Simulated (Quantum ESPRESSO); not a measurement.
# Au (Fm-3m) in Quantum ESPRESSO: further runs, part 5 of 5

Quantum ESPRESSO 7.5. The steps go on from the part before.

### 6 Phonons, PBE

The input, pw.in:

```
&CONTROL
  calculation = 'scf'
  prefix = 'pwscf'
  outdir = './tmp'
  pseudo_dir = './pseudo'
  tprnfor = .true.
  tstress = .true.
  disk_io = 'low'
/
&SYSTEM
  ibrav = 0
  nat = 1
  ntyp = 1
  ecutwfc = 45
  ecutrho = 360
  nbnd = 11
  occupations = 'smearing'
  smearing = 'mv'
  degauss = 0.01469973
/
&ELECTRONS
  conv_thr = 2d-10
  electron_maxstep = 120
  mixing_beta = 0.5
/
ATOMIC_SPECIES
Au   196.9666 au_pbe_v1.uspp.F.UPF
CELL_PARAMETERS angstrom
   0.0000000000    2.0350000000    2.0350000000
   2.0350000000    0.0000000000    2.0350000000
   2.0350000000    2.0350000000    0.0000000000
ATOMIC_POSITIONS angstrom
Au     0.0000000000    0.0000000000    0.0000000000
K_POINTS automatic
11 11 11 0 0 0
```

The input, relax.in:

```
&CONTROL
  calculation = 'vc-relax'
  prefix = 'pwscf'
  outdir = './tmp'
  pseudo_dir = './pseudo'
  tprnfor = .true.
  tstress = .true.
  disk_io = 'low'
  nstep = 40
  forc_conv_thr = 0.0001
  etot_conv_thr = 1d-06
/
&SYSTEM
  ibrav = 0
  nat = 1
  ntyp = 1
  ecutwfc = 45
  ecutrho = 360
  nbnd = 11
  occupations = 'smearing'
  smearing = 'mv'
  degauss = 0.01469973
/
&ELECTRONS
  conv_thr = 2d-10
  electron_maxstep = 120
  mixing_beta = 0.5
/
&IONS
  ion_dynamics = 'bfgs'
/
&CELL
  cell_dynamics = 'bfgs'
  press = 0
  press_conv_thr = 0.2
/
ATOMIC_SPECIES
Au   196.9666 au_pbe_v1.uspp.F.UPF
CELL_PARAMETERS angstrom
   0.0000000000    2.0350000000    2.0350000000
   2.0350000000    0.0000000000    2.0350000000
   2.0350000000    2.0350000000    0.0000000000
ATOMIC_POSITIONS angstrom
Au     0.0000000000    0.0000000000    0.0000000000
K_POINTS automatic
11 11 11 0 0 0
```

The input, scf2.in:

```
&CONTROL
  calculation = 'scf'
  prefix = 'pwscf'
  outdir = './tmp'
  pseudo_dir = './pseudo'
  tprnfor = .true.
  tstress = .true.
  disk_io = 'low'
/
&SYSTEM
  ibrav = 0
  nat = 1
  ntyp = 1
  ecutwfc = 45
  ecutrho = 360
  nbnd = 11
  occupations = 'smearing'
  smearing = 'mv'
  degauss = 0.01469973
/
&ELECTRONS
  conv_thr = 1d-13
  electron_maxstep = 120
  mixing_beta = 0.5
  startingpot = 'file'
  startingwfc = 'file'
/
ATOMIC_SPECIES
Au   196.9666 au_pbe_v1.uspp.F.UPF
CELL_PARAMETERS angstrom
   0.0000000000    2.0766950437    2.0766950437
   2.0766950437    0.0000000000    2.0766950437
   2.0766950437    2.0766950437    0.0000000000
ATOMIC_POSITIONS angstrom
Au     0.0000000000    0.0000000000    0.0000000000
K_POINTS automatic
11 11 11 0 0 0
```

The input, ph.in:

```
phonons of Au
&INPUTPH
  prefix = 'pwscf'
  outdir = './tmp'
  tr2_ph = 1d-18
  fildyn = 'dyn'
  niter_ph = 90
  alpha_mix(1) = 0.4
/
0.5303300859 0.5303300859 0.0000000000
```

Potentials or basis: GBRV 1.5 PBE.

Started as:

```
$ OMP_NUM_THREADS=1 pw.x -in pw.in > pw.out
$ OMP_NUM_THREADS=1 pw.x -in relax.in > relax.out
$ OMP_NUM_THREADS=1 pw.x -in scf2.in > scf2.out
$ OMP_NUM_THREADS=1 ph.x -in ph.in > ph.out
```

pw.out:

```text
This program is part of the open-source Quantum ESPRESSO suite
     for quantum simulation of materials; please cite
[... 9 lines left out ...]
     --------------------
     sticks:   dense  smooth     PW     G-vecs:    dense   smooth      PW
     Sum         745     367    121                13323     4645     893

     Using Slab Decomposition

     bravais-lattice index     =            0
     lattice parameter (alat)  =       5.4385  a.u.
     unit-cell volume          =     113.7417 (a.u.)^3
     number of atoms/cell      =            1
     number of atomic types    =            1
     number of electrons       =        11.00
     number of Kohn-Sham states=           11
     kinetic-energy cutoff     =      45.0000  Ry
     charge density cutoff     =     360.0000  Ry
     scf convergence threshold =      2.0E-10
     mixing beta               =       0.5000
     number of iterations used =            8  plain     mixing
     Exchange-correlation= SLA  PW   PBE  PBE
                           (   1   4   3   4   0   0   0)

     celldm(1)=   5.438489  celldm(2)=   0.000000  celldm(3)=   0.000000
     celldm(4)=   0.000000  celldm(5)=   0.000000  celldm(6)=   0.000000

     crystal axes: (cart. coord. in units of alat)
               a(1) = (   0.000000   0.707107   0.707107 )
               a(2) = (   0.707107   0.000000   0.707107 )
               a(3) = (   0.707107   0.707107   0.000000 )

     reciprocal axes: (cart. coord. in units 2 pi/alat)
               b(1) = ( -0.707107  0.707107  0.707107 )
               b(2) = (  0.707107 -0.707107  0.707107 )
               b(3) = (  0.707107  0.707107 -0.707107 )

     PseudoPot. # 1 for Au read from file:
     au_pbe_v1.uspp.F.UPF
     Pseudo is Ultrasoft + core correction, Zval = 11.0
     Generated by new atomic code, or converted to UPF format
     Using radial grid of  985 points,  7 beta functions with:
                l(1) =   0
                l(2) =   0
                l(3) =   1
                l(4) =   1
                l(5) =   2
                l(6) =   2
                l(7) =   3
     Q(r) pseudized with  6 coefficients,  rinner =    1.900   1.900   1.900
                                                       1.900   1.900   1.900
                                                       1.900

     atomic species   valence    mass     pseudopotential
     Au               11.00   196.96660     Au( 1.00)

     48 Sym. Ops., with inversion, found

   Cartesian axes

     site n.     atom                  positions (alat units)
         1        Au     tau(   1) = (   0.0000000   0.0000000   0.0000000  )

     number of k points=    56  Marzari-Vanderbilt smearing, width (Ry)=  0.0147
                       cart. coord. in units 2pi/alat
        k(    1) = (   0.0000000   0.0000000   0.0000000), wk =   0.0015026
        k(    2) = (   0.0642824   0.0642824  -0.0642824), wk =   0.0120210
        k(    3) = (   0.1285649   0.1285649  -0.1285649), wk =   0.0120210
        k(    4) = (   0.1928473   0.1928473  -0.1928473), wk =   0.0120210
        k(    5) = (   0.2571297   0.2571297  -0.2571297), wk =   0.0120210
        k(    6) = (   0.3214122   0.3214122  -0.3214122), wk =   0.0120210
[... 48 lines left out ...]
        k(   55) = (  -0.0642824  -0.4499770   0.7071068), wk =   0.0360631
        k(   56) = (   0.0000000  -0.3856946   0.6428243), wk =   0.0360631

     Dense  grid:    13323 G-vectors     FFT dimensions: (  36,  36,  36)

     Smooth grid:     4645 G-vectors     FFT dimensions: (  24,  24,  24)

     Initial potential from superposition of free atoms

     starting charge      10.9999, renormalised to      11.0000
     Starting wfcs are    9 randomized atomic wfcs +    2 random wfcs

     Self-consistent Calculation

     iteration #  1     ecut=    45.00 Ry     beta= 0.50
     Davidson diagonalization with overlap
     ethr =  1.00E-02,  avg # of iterations =  5.2

     Threshold (ethr) on eigenvalues was too large:
     Diagonalizing with lowered threshold

     Davidson diagonalization with overlap
     ethr =  5.75E-04,  avg # of iterations =  1.3

     total energy              =    -114.97054595 Ry
     estimated scf accuracy    <       0.06239252 Ry

     iteration #  2     ecut=    45.00 Ry     beta= 0.50
     Davidson diagonalization with overlap
     ethr =  5.67E-04,  avg # of iterations =  2.4
[... 4 lines left out ...]
     iteration #  3     ecut=    45.00 Ry     beta= 0.50
     Davidson diagonalization with overlap
     ethr =  3.55E-05,  avg # of iterations =  6.2

     total energy              =    -114.98653745 Ry
     estimated scf accuracy    <       0.00033633 Ry

     iteration #  4     ecut=    45.00 Ry     beta= 0.50
     Davidson diagonalization with overlap
     c_bands:  1 eigenvalues not converged
     ethr =  3.06E-06,  avg # of iterations =  6.2

     total energy              =    -114.98655540 Ry
     estimated scf accuracy    <       0.00001277 Ry

     iteration #  5     ecut=    45.00 Ry     beta= 0.50
     Davidson diagonalization with overlap
     ethr =  1.16E-07,  avg # of iterations =  2.5

     total energy              =    -114.98655956 Ry
     estimated scf accuracy    <       0.00000050 Ry
[... 12 lines left out ...]
     total energy              =    -114.98655970 Ry
     estimated scf accuracy    <          2.9E-10 Ry

     iteration #  8     ecut=    45.00 Ry     beta= 0.50
     Davidson diagonalization with overlap
     ethr =  2.62E-12,  avg # of iterations =  2.0

     End of self-consistent calculation

          k = 0.0000 0.0000 0.0000 (   561 PWs)   bands (ev):

     5.9018  11.1176  11.1176  11.1176  12.6553  12.6553  30.4709  34.5473
    34.5473  34.5473  36.3198

          k = 0.0643 0.0643-0.0643 (   573 PWs)   bands (ev):

     6.1901  11.0259  11.2140  11.2140  12.6141  12.6141  30.7953  32.9011
    34.8807  34.8808  36.3247

          k = 0.1286 0.1286-0.1286 (   573 PWs)   bands (ev):
[... 96 lines left out ...]
     9.2628  10.7158  11.6891  11.7032  13.3357  16.3476  21.1007  28.0758
    31.7921  32.9912  36.3131

          k =-0.0643-0.3214 0.3214 (   583 PWs)   bands (ev):

     9.2145  10.7339  11.1055  11.8014  12.6545  14.9297  24.3823  28.2034
    32.4315  35.2618  36.3105

          k = 0.0000-0.2571 0.2571 (   580 PWs)   bands (ev):

     8.4919  10.4967  11.3151  12.0029  12.0382  13.8814  27.3272  29.2839
    33.7150  35.2726  36.2170

          k = 0.3857 0.0000-0.0000 (   576 PWs)   bands (ev):

     8.6061   9.8266  11.9164  12.5802  12.5802  13.2996  30.0856  30.0856
    31.2966  32.5295  33.7042

          k = 0.4500 0.0643-0.0643 (   581 PWs)   bands (ev):
[... 36 lines left out ...]
     9.1112   9.5604  12.5195  13.1818  13.9944  18.3556  21.3999  24.5402
    27.5423  33.8562  36.3062

          k =-0.0000-0.5143 0.5143 (   584 PWs)   bands (ev):

     9.3987  10.0932  11.7803  12.8270  13.6719  19.3922  21.0493  23.2380
    28.9928  33.3995  36.3110

          k = 0.6428-0.0000 0.0000 (   584 PWs)   bands (ev):

     8.7313   9.0566  13.8053  14.1150  14.1150  16.1970  22.5735  26.1255
    26.1255  33.1365  35.6638

          k =-0.0000-0.6428 0.6428 (   586 PWs)   bands (ev):

     8.8188   9.1359  13.6237  13.6790  14.1485  17.6461  21.5188  25.2148
    26.3064  33.8085  36.0501

          k = 0.2571 0.1286 0.0000 (   573 PWs)   bands (ev):

     7.6657  10.4758  11.4934  11.8067  12.2195  13.1378  29.7047  30.9909
    33.8385  34.5130  36.2080

          k = 0.3214 0.1928-0.0643 (   580 PWs)   bands (ev):

     8.6015  10.4529  11.2071  11.8926  12.6330  13.8249  26.5881  30.1322
    32.6705  35.0073  36.2380

          k = 0.3857 0.2571-0.1286 (   580 PWs)   bands (ev):
[... 26 lines left out ...]
     9.6249  10.3775  11.3862  12.1106  13.6821  18.4612  19.6445  26.8798
    29.3447  33.8048  36.3314

          k =-0.0643-0.3214 0.4500 (   575 PWs)   bands (ev):

     9.7635  10.5138  10.8748  12.2075  13.2333  16.4280  22.6428  26.4105
    30.4909  34.5579  36.3532

          k = 0.0000-0.2571 0.3857 (   580 PWs)   bands (ev):

     9.5087  10.3122  10.8506  12.3353  12.6098  14.9764  25.3571  27.2534
    31.6436  35.9136  36.2506

          k = 0.5143 0.1286 0.0000 (   582 PWs)   bands (ev):

     9.1906   9.5190  12.0185  13.3949  13.4587  15.1473  25.2432  26.9569
    27.9208  34.5028  35.5306

          k =-0.1286-0.5143 0.6428 (   583 PWs)   bands (ev):

     9.3499   9.7319  11.7833  13.0619  13.9057  17.2682  22.5589  25.7079
    27.1764  34.8537  36.3008

          k =-0.0643-0.4500 0.5785 (   581 PWs)   bands (ev):

     9.5687  10.1427  11.4363  12.6792  13.8447  19.5027  20.5084  24.2898
    27.8648  34.6584  36.3103

          k = 0.0000-0.3857 0.5143 (   580 PWs)   bands (ev):

     9.9093  10.4516  10.8919  12.4645  13.4808  17.9992  23.0841  23.1512
    29.2191  34.5913  36.3134

          k =-0.0643-0.5785 0.7071 (   585 PWs)   bands (ev):

     8.9880   9.2701  12.9415  13.5629  14.1143  17.4890  22.2060  25.5483
    25.9329  34.6937  36.0419

          k =-0.0000-0.5143 0.6428 (   586 PWs)   bands (ev):
[... 11 lines left out ...]
     9.9946  10.2311  10.8399  12.5482  13.8175  18.6633  21.4355  24.8394
    27.2645  35.9701  36.3066

          k =-0.0643-0.4500 0.7071 (   578 PWs)   bands (ev):

     9.5972   9.9045  11.4675  12.8546  14.1121  19.2292  21.9257  23.9812
    25.7928  36.2646  36.3087

          k = 0.0000-0.3857 0.6428 (   589 PWs)   bands (ev):

     9.8110  10.3491  10.9350  12.5447  14.1085  20.1490  21.8328  22.8229
    26.0007  36.2623  36.3046

     the Fermi energy is    15.8952 ev

!    total energy              =    -114.98655970 Ry
     estimated scf accuracy    <          1.1E-10 Ry
     smearing contrib. (-TS)   =       0.00002172 Ry
     internal energy E=F+TS    =    -114.98658141 Ry

     The total energy is F=E-TS. E is the sum of the following terms:
     one-electron contribution =      11.08146053 Ry
     hartree contribution      =       8.34904397 Ry
     xc contribution           =     -62.28668112 Ry
     ewald contribution        =     -72.13040479 Ry

     convergence has been achieved in   8 iterations

     Forces acting on atoms (cartesian axes, Ry/au):

     atom    1 type  1   force =     0.00000000    0.00000000    0.00000000

     Total force =     0.000000     Total SCF correction =     0.000000

     Computing stress (Cartesian axis) and pressure

          total   stress  (Ry/bohr**3)                   (kbar)     P=      103.13
   0.00070108  -0.00000000   0.00000000          103.13       -0.00        0.00
  -0.00000000   0.00070108  -0.00000000           -0.00      103.13       -0.00
  -0.00000000  -0.00000000   0.00070108           -0.00       -0.00      103.13

=------------------------------------------------------------------------------=
   JOB DONE.
=------------------------------------------------------------------------------=
```

It took 7.2 min on 1 thread of Arm Neoverse V1, shared host; peak memory 0.12 GiB.

Results:

```yaml
Free_energy: -1564.5041 eV
Relaxed_volume: 17.91 Å³/atom
Relaxed_cell: a = 2.937 Å, b = 2.937 Å, c = 2.937 Å, α = 60.00°, β = 60.00°, γ = 60.00°
Space_group_after_relaxing_to_0.05_Å: Fm-3m (No. 225)
Pressure_after_relaxing: 0.0 GPa
Band_gap_on_the_k_mesh: none (metal or under the smearing width)
Highest_phonon_frequency_at_the_q_point_run: 120 cm⁻¹
```

Step by step:
```
step  energy change (eV)  largest force (eV/Å)  pressure (GPa)  volume (Å³)
   1              0.0000                0.0000           10.31        16.85
   2             -0.0312                0.0000            1.27        17.76
   3             -0.0318                0.0000            0.17        17.89
   4             -0.0318                0.0000            0.00        17.91
```

Final structure:
```
Au
1.0
     0.00000    2.07670    2.07670
     2.07670    0.00000    2.07670
     2.07670    2.07670    0.00000
Au
1
Direct
  0.00000 0.00000 0.00000
```

Levels at points of the mesh, in eV from the Fermi level:
```
           k point  band 2  band 3  band 4  band 5  band 6  band 7  band 8  band 9  band 10  band 11
(0.00, 0.00, 0.00)   -4.50   -4.50   -4.50   -3.12   -3.12   14.60   18.31   18.31    18.31    20.60
```

Phonon frequencies in cm⁻¹ (negative: imaginary):
| q point | frequencies |
| --- | --- |
| (0.375, 0.375, 0.750) | 70 98 120 |

Phonon modes at q = (0.375, 0.375, 0.750) in reciprocal lattice units:
| mode | symmetry | cm⁻¹ |
| --- | --- | --- |
| 1 | B_1 | 70 |
| 2 | A_1 | 98 |
| 3 | B_2 | 120 |

Caveat: the q point doesn't lie on the k mesh, which can shift a metal's frequencies strongly unless the mesh is converged. Spin-orbit coupling is left out, which matters for the levels of Au.

### 7 Overview

| task | level | potentials or basis | cell | k mesh | smearing | iterations | form of the LDA correlation | q mesh | gap on the mesh (eV) | pressure (GPa) |
| --- | --- | --- | --- | --- | --- | --- | --- | --- | --- | --- |
| energy-loss spectrum | PBE | GBRV 1.5 PBE | as given | 8 × 8 × 8 | gaussian 0.2 eV | 400 | - | - | none | 11.3 |
| phonons and electron-phonon coupling | LDA | GBRV 1.5 LDA | relaxed | 12 × 12 × 12 | methfessel-paxton 0.272 eV | - | PZ81 | 4 × 4 × 4 | none | 0.0 |
| phonons | LDA | GBRV 1.5 LDA | relaxed | 11 × 11 × 11 | cold 0.2 eV | - | PZ81 | - | none | 0.0 |
| phonons | PBE | GBRV 1.5 PBE | relaxed | 11 × 11 × 11 | cold 0.2 eV | - | - | - | none | 0.0 |

Alike in all rows: no spin polarisation; cutoff (eV) 612.

Caveats: the q point doesn't lie on the k mesh, which can shift a metal's frequencies strongly unless the mesh is converged (some runs); λ from interpolated matrix elements is rough: modes that symmetry makes equal can differ by tens of percent (some runs).

Total energies depend on the potentials used, so only differences within one code and one set of settings carry meaning.
